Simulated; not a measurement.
# Two states of CaCrF$_{6}$

```yaml
crystal:
  lattice:
    - [2.65469, 1.53268, 4.69413]
    - [-2.65469, 1.53268, 4.69413]
    - [0.00000, -3.06537, 4.69413]
  atoms:
    - { symbol: Cr, position: [0.00000, 0.00000, 0.00000] }
    - { symbol: Ca, position: [0.50000, 0.50000, 0.50000] }
    - { symbol: F, position: [0.22000, 0.63000, 0.92500] }
    - { symbol: F, position: [0.92500, 0.22000, 0.63000] }
    - { symbol: F, position: [0.63000, 0.92500, 0.22000] }
    - { symbol: F, position: [0.78000, 0.37000, 0.07500] }
    - { symbol: F, position: [0.07500, 0.78000, 0.37000] }
    - { symbol: F, position: [0.37000, 0.07500, 0.78000] }
```

The numbers come from plane-wave PAW DFT: r2SCAN, 500 eV, 4×4×4 Γ-centred k points, methfessel-paxton occupations (width 0.0754 eV). Nothing was relaxed.

State A: no moments (no spin polarisation). State B: Cr1 up (collinear spin).

Question: Which state is lower, and how do they differ?

Answer: State B is lower by 224.1 meV an atom at zero smearing; in free energy at this smearing B lies -223.3 meV an atom from A.

```
state  free energy (meV/atom)  largest moment in a small sphere (μB)  net moment (μB/cell)  gap on mesh (eV)  pressure (GPa)  largest force (eV/Å)
    A                   223.3                                   0.00                  0.00             metal            -7.9                  1.37
    B                     0.0                                   1.70                  2.00              0.68            -7.2                  1.27
```

Origin: a database entry at a rescaled volume. Caveats: the Fermi level lies in a narrow band between gaps, which spin or distortion may split; the k mesh is coarse if the cell is a metal.

Run times: of two timed runs behind this (inputs of 8 atoms), the shorter took 71 s of wall time and the longer 1.8 min, on one thread (processor not recorded). The program was a development build.
